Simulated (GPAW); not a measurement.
# ScGe (Cmcm) in GPAW: further runs, part 2 of 2

GPAW 26.7.0. Earlier steps stand in the parts before.

## (5) Relaxation of cell and atoms, BLYP

run.py

```python
from ase.filters import FrechetCellFilter
from ase.io import read, write
from ase.optimize import BFGS
from gpaw import GPAW, PW, setup_paths

setup_paths.insert(0, '.')

atoms = read('ScGe.xyz')

calc = GPAW(mode=PW(600),
            xc='BLYP',
            kpts={'size': (5, 5, 5), 'gamma': True},
            occupations={'name': 'fermi-dirac', 'width': 0.05},
            nbands=30,
            convergence={'density': 1e-05, 'forces': 0.0001},
            eigensolver='davidson',
            maxiter=150,
            txt='gpaw.txt')
atoms.calc = calc
opt = BFGS(FrechetCellFilter(atoms), trajectory='relax.traj', logfile='-')
done = opt.run(fmax=0.02, steps=60)
calc.write('gs.gpw')
write('result.traj', atoms)
print('Converged:', done)
print('Cell:', atoms.cell.cellpar().round(4))
print('Volume:', round(atoms.get_volume(), 4))
print(atoms.get_scaled_positions().round(5))
```

ScGe.xyz

```xyz
4
Lattice="2.0048454203 -5.0508365081 0.0000000000 2.0048454203 5.0508365081 0.0000000000 0.0000000000 0.0000000000 3.7749544100" Properties=species:S:1:pos:R:3 pbc="T T T"
Ge     2.0048454203      0.9041721639      2.8312158075
Ge     2.0048454203     -0.9041721639      0.9437386025
Sc     2.0048454203      3.6670009474      2.8312158075
Sc     2.0048454203     -3.6670009474      0.9437386025
```

Potentials or basis: PAW data sets generated in the run's folder for this functional, pw.

Started as:

```
gpaw-setup -f BLYP Ge Sc
OMP_NUM_THREADS=1 python run.py
```

gpaw.txt:

```text
__  _  _
 | _ |_)|_||  |
 |__||  | ||/\| - 26.7.0

Input parameters:
  mode=PW(ecut=600.0),
  convergence={'density': 1e-05, 'forces': 0.0001},
  eigensolver=Davidson(niter=2),
  kpts=MonkhorstPack(size=(5, 5, 5), gamma=True),
  maxiter=150,
  nbands=30,
  occupations=Occupations(name='fermi-dirac', width=0.05),
  xc=XC(name='BLYP')

Diagonalizing LCAO Hamiltonian
Converting LCAO to pw mode

            Sc
          Ge

         Ge
       Sc

Atoms  # Å, Bohr magnetons
|   | symbol |        x |         y |        z |    initial magnetic moments |
|---|--------|----------|-----------|----------|-----------------------------|
| 0 |     Ge | 2.004845 |  0.904172 | 2.831216 | ( 0.0000,  0.0000,  0.0000) |
| 1 |     Ge | 2.004845 | -0.904172 | 0.943739 | ( 0.0000,  0.0000,  0.0000) |
| 2 |     Sc | 2.004845 |  3.667001 | 2.831216 | ( 0.0000,  0.0000,  0.0000) |
| 3 |     Sc | 2.004845 | -3.667001 | 0.943739 | ( 0.0000,  0.0000,  0.0000) |

Unit cell  # Å
| periodic |        x |         y |        z |  lengths |     angles |
|----------|----------|-----------|----------|----------|------------|
|      yes | 2.004845 | -5.050837 | 0.000000 | 5.434184 |  90.000000 |
|      yes | 2.004845 |  5.050837 | 0.000000 | 5.434184 |  90.000000 |
|      yes | 0.000000 |  0.000000 | 3.774954 | 3.774954 | 136.700443 |

Number of symmetries: 4
Symmetry operations  # r_c * U_cc + t_c -> r_c
|   | kind |            matrix            |
|---|------|------------------------------|
| 0 |  E   |  1, 0, 0,  0, 1, 0,  0, 0, 1 |
| 1 |  C2  |  0, 1, 0,  1, 0, 0,  0, 0,-1 |
| 2 |  σ   |  0,-1, 0, -1, 0, 0,  0, 0, 1 |
| 3 |  i   | -1, 0, 0,  0,-1, 0,  0, 0,-1 |

BZ-sampling:
  Number of BZ points: 125
  Number of IBZ points: 39

  Monkhorst-Pack size: [5, 5, 5]
  Monkhorst-Pack shift: [0, 0, 0]
[... 116 lines left out ...]
xc functional:
  name: BLYP with 2 nearest neighbor stencil

convergence criteria:
- Maximum integral of absolute [dens]ity change: 1e-05 electrons / valence electron
- Maximum change in the atomic [forces] across last 2 cycles: 0.0001 eV/Ang OR
Maximum error relative to the maximum force is below inf
- Maximum [total energy] change in last 3 cyles: 0.0005 eV / valence electron
- Maximum integral of absolute [eigenst]ate change: 4e-08 eV^2 / valence electron
maximum number of iterations: 150

SCF iterations
|iter     | |      energy | eigst |  dens |force |
|---------|-|-------------|-------|-------|------|
|iter:   1| |  -17.936727 | +0.22 |       |      |
|iter:   2| |  -17.978880 | -0.48 | -1.28 |      |
|iter:   3| |  -17.923246 | -1.04 | -1.31 |      |
|iter:   4| |  -17.928854 | -1.76 | -1.84 |      |
|iter:   5| |  -17.929922c| -2.37 | -2.09 |      |
|iter:   6| |  -17.930834c| -2.88 | -2.55 |      |
|iter:   7| |  -17.930931c| -3.51 | -3.30 |      |
|iter:   8| |  -17.930953c| -4.01 | -3.70 |      |
|iter:   9| |  -17.930959c| -4.44 | -4.40 |      |
|iter:  10| |  -17.930962c| -4.87 | -4.64 |      |
|iter:  11| |  -17.930962c| -5.33 | -5.27c|      |
|iter:  12| |  -17.930963c| -5.70 | -5.50c|      |
|iter:  13| |  -17.930963c| -6.06 | -6.24c|      |
|iter:  14| |  -17.930963c| -6.39 | -6.34c|      |
|iter:  15| |  -17.930963c| -6.74 | -6.32c|      |
|iter:  16| |  -17.930963c| -7.05 | -6.73c|      |
|iter:  17| |  -17.930963c| -7.33 | -7.23c|      |
|iter:  18| |  -17.930963c| -7.63c| -7.14c|      |
|iter:  19| |  -17.930963c| -7.87c| -7.34c|-6.07c|
[... 994 lines left out ...]
|          6 |       -20.566 |     2.000 |
|          7 |       -20.543 |     2.000 |
|          8 |        -3.236 |     2.000 |
|          9 |         0.646 |     2.000 |
|         10 |         4.580 |     2.000 |
|         11 |         6.141 |     2.000 |
[... 8 lines left out ...]
|         20 |        10.128 |     0.000 |
|         21 |        10.586 |     0.000 |
|        ... |               |           |
|         29 |        17.596 |     0.000 |

No gap
No difference between direct/indirect transitions

Stress tensor  # eV/Ang^3
|        x |        y |         z |
|----------|----------|-----------|
| 0.003236 | 0.000000 |  0.000000 |
| 0.000000 | 0.001264 |  0.000000 |
| 0.000000 | 0.000000 | -0.000930 |

Forces  # eV/Ang
|       x |        y |        z |
|---------|----------|----------|
| 0.00000 | -0.03934 | -0.00000 |  # Ge   0
| 0.00000 |  0.03934 |  0.00000 |  # Ge   1
| 0.00000 |  0.09987 | -0.00000 |  # Sc   2
| 0.00000 | -0.09987 |  0.00000 |  # Sc   3

Interpolating wave functions to new cell

            Sc
          Ge

         Ge
       Sc
[... 197 lines left out ...]
|          6 |       -20.589 |     2.000 |
|          7 |       -20.567 |     2.000 |
|          8 |        -3.249 |     2.000 |
|          9 |         0.632 |     2.000 |
|         10 |         4.567 |     2.000 |
|         11 |         6.126 |     2.000 |
[... 8 lines left out ...]
|         20 |        10.129 |     0.000 |
|         21 |        10.560 |     0.000 |
|        ... |               |           |
|         29 |        17.551 |     0.000 |

No gap
No difference between direct/indirect transitions

Stress tensor  # eV/Ang^3
|         x |         y |        z |
|-----------|-----------|----------|
|  0.003668 | -0.000000 | 0.000000 |
| -0.000000 |  0.002344 | 0.000000 |
|  0.000000 |  0.000000 | 0.000202 |

Forces  # eV/Ang
|       x |        y |        z |
|---------|----------|----------|
| 0.00000 | -0.00599 |  0.00000 |  # Ge   0
| 0.00000 |  0.00599 | -0.00000 |  # Ge   1
| 0.00000 |  0.04916 |  0.00000 |  # Sc   2
| 0.00000 | -0.04916 | -0.00000 |  # Sc   3

Interpolating wave functions to new cell

            Sc
          Ge

         Ge
       Sc
[... 216 lines left out ...]
No gap
No difference between direct/indirect transitions

Stress tensor  # eV/Ang^3
|        x |         y |         z |
|----------|-----------|-----------|
| 0.002818 |  0.000000 |  0.000000 |
| 0.000000 |  0.002030 | -0.000000 |
| 0.000000 | -0.000000 | -0.000050 |

Forces  # eV/Ang
|        x |        y |        z |
|----------|----------|----------|
|  0.00000 |  0.02596 |  0.00000 |  # Ge   0
| -0.00000 | -0.02596 | -0.00000 |  # Ge   1
|  0.00000 |  0.00977 |  0.00000 |  # Sc   2
| -0.00000 | -0.00977 | -0.00000 |  # Sc   3

Interpolating wave functions to new cell

            Sc
          Ge

         Ge
       Sc

Atoms  # Å, Bohr magnetons
|   | symbol |        x |         y |        z |    initial magnetic moments |
|---|--------|----------|-----------|----------|-----------------------------|
| 0 |     Ge | 2.033364 |  0.955295 | 2.897113 | ( 0.0000,  0.0000,  0.0000) |
| 1 |     Ge | 2.033364 | -0.955295 | 0.965704 | ( 0.0000,  0.0000,  0.0000) |
| 2 |     Sc | 2.033364 |  3.756304 | 2.897113 | ( 0.0000,  0.0000,  0.0000) |
| 3 |     Sc | 2.033364 | -3.756304 | 0.965704 | ( 0.0000,  0.0000,  0.0000) |
[... 206 lines left out ...]
No gap
No difference between direct/indirect transitions

Stress tensor  # eV/Ang^3
|         x |         y |         z |
|-----------|-----------|-----------|
|  0.001913 | -0.000000 |  0.000000 |
| -0.000000 |  0.001328 | -0.000000 |
|  0.000000 | -0.000000 | -0.000662 |

Forces  # eV/Ang
|        x |        y |        z |
|----------|----------|----------|
| -0.00000 |  0.03650 | -0.00000 |  # Ge   0
|  0.00000 | -0.03650 |  0.00000 |  # Ge   1
| -0.00000 | -0.00384 | -0.00000 |  # Sc   2
|  0.00000 |  0.00384 |  0.00000 |  # Sc   3

Interpolating wave functions to new cell

            Sc
          Ge

         Ge
       Sc

Atoms  # Å, Bohr magnetons
|   | symbol |        x |         y |        z |    initial magnetic moments |
|---|--------|----------|-----------|----------|-----------------------------|
| 0 |     Ge | 2.032029 |  0.955163 | 2.896775 | ( 0.0000,  0.0000,  0.0000) |
| 1 |     Ge | 2.032029 | -0.955163 | 0.965592 | ( 0.0000,  0.0000,  0.0000) |
| 2 |     Sc | 2.032029 |  3.755198 | 2.896775 | ( 0.0000,  0.0000,  0.0000) |
| 3 |     Sc | 2.032029 | -3.755198 | 0.965592 | ( 0.0000,  0.0000,  0.0000) |
[... 187 lines left out ...]
|          6 |       -20.541 |     2.000 |
|          7 |       -20.522 |     2.000 |
|          8 |        -3.240 |     2.000 |
|          9 |         0.667 |     2.000 |
|         10 |         4.599 |     2.000 |
|         11 |         6.157 |     2.000 |
[... 8 lines left out ...]
|         20 |        10.200 |     0.000 |
|         21 |        10.619 |     0.000 |
|        ... |               |           |
|         29 |        17.598 |     0.000 |

No gap
No difference between direct/indirect transitions

Stress tensor  # eV/Ang^3
|        x |        y |         z |
|----------|----------|-----------|
| 0.001153 | 0.000000 |  0.000000 |
| 0.000000 | 0.000645 |  0.000000 |
| 0.000000 | 0.000000 | -0.001157 |

Forces  # eV/Ang
|       x |        y |        z |
|---------|----------|----------|
| 0.00000 |  0.03522 | -0.00000 |  # Ge   0
| 0.00000 | -0.03522 |  0.00000 |  # Ge   1
| 0.00000 | -0.00890 | -0.00000 |  # Sc   2
| 0.00000 |  0.00890 |  0.00000 |  # Sc   3

Interpolating wave functions to new cell

            Sc
          Ge

         Ge
       Sc
[... 694 lines left out ...]
Stress tensor  # eV/Ang^3
|        x |         y |         z |
|----------|-----------|-----------|
| 0.000305 |  0.000000 |  0.000000 |
| 0.000000 | -0.000345 | -0.000000 |
| 0.000000 | -0.000000 | -0.000911 |

Forces  # eV/Ang
|       x |        y |        z |
|---------|----------|----------|
| 0.00000 | -0.00819 |  0.00000 |  # Ge   0
| 0.00000 |  0.00819 | -0.00000 |  # Ge   1
| 0.00000 | -0.00799 |  0.00000 |  # Sc   2
| 0.00000 |  0.00799 | -0.00000 |  # Sc   3

# Writing to gs.gpw (mode='')
```

What came out:

```yaml
Free_energy: -18.0092 eV
Relaxed_volume: 20.13 Å³/atom
Relaxed_cell: a = 5.517 Å, b = 5.517 Å, c = 3.868 Å, α = 90.00°, β = 90.00°, γ = 136.85°
Space_group_after_relaxing_to_0.05_Å: Cmcm (No. 63)
Energy_gained_by_relaxing: 17.6 meV/atom
Ionic_steps: 12
Pressure_after_relaxing: 0.1 GPa
Largest_force_after_relaxing: 0.008 eV/Å
Band_gap_on_the_k_mesh: none (metal or under the smearing width)
```

Forces in eV/Å, atoms in the order of the input:
```
Ge   0.000 -0.008  0.000
Ge   0.000  0.008  0.000
Sc   0.000 -0.008  0.000
Sc   0.000  0.008  0.000
```

Step by step:
```csv
step,energy change (eV),largest force (eV/Å),pressure (GPa),volume (Å³)
1,0.0000,0.3293,4.55,76.45
2,-0.0149,0.2717,3.97,76.90
3,-0.0657,0.1379,0.46,80.03
4,-0.0671,0.1286,0.08,80.42
5,-0.0682,0.0999,-0.19,80.71
6,-0.0694,0.0492,-0.33,80.87
7,-0.0699,0.0260,-0.26,80.80
8,-0.0701,0.0365,-0.14,80.69
9,-0.0702,0.0352,-0.03,80.59
10,-0.0703,0.0224,0.07,80.49
11,-0.0704,0.0102,0.09,80.48
12,-0.0704,0.0082,0.05,80.52
```

Final structure:
```xyz
4
Lattice="2.0290 -5.1305 0.0000 2.0290 5.1305 0.0000 0.0000 0.0000 3.8677" Properties=species:S:1:pos:R:3 pbc="T T T"
Ge    2.0290    0.9598    2.9008
Ge    2.0290   -0.9598    0.9669
Sc    2.0290    3.7547    2.9008
Sc    2.0290   -3.7547    0.9669
```

Caveat: the real-space grid changes only in steps as the cell moves.

## (6) The runs side by side

```tsv
task	level	potentials or basis	cell	k mesh	smearing	optimizer	fmax	max steps	convergence	eigensolver	gap on the mesh (eV)	pressure (GPa)	relaxed volume (Å³/atom)	largest force (eV/Å)
single point	LDA	the program's PAW data sets (release 1.2.1) made for this functional, pw	the cell as VASP's run set it	7 × 7 × 7	gaussian 0.02 eV	-	-	-	-	-	none	-5.6	-	0.08
relaxation of cell and atoms	RPBE	the program's PAW data sets (release 1.2.1) made for this functional, pw	relaxed	5 × 5 × 5	fermi-dirac 0.05 eV	BFGS	0.02 eV/Å	60	density=1e-05 forces=0.0001	-	none	-0.1	19.84	0.02
relaxation of cell and atoms	revPBE	the program's PAW data sets (release 1.2.1) made for this functional, pw	relaxed	5 × 5 × 5	fermi-dirac 0.05 eV	BFGS	0.02 eV/Å	60	density=1e-05 forces=0.0001	-	none	-0.1	19.69	0.02
relaxation of cell and atoms	BLYP	PAW data sets generated in the run's folder for this functional, pw	relaxed	5 × 5 × 5	fermi-dirac 0.05 eV	BFGS	0.02 eV/Å	60	density=1e-05 forces=0.0001	davidson	none	0.1	20.13	0.01
```

Alike in all rows: no spin polarisation; cutoff (eV) 600.

Caveats: the real-space grid changes only in steps as the cell moves (some runs).

Total energies depend on the potentials used, so only differences within one code and one set of settings carry meaning.
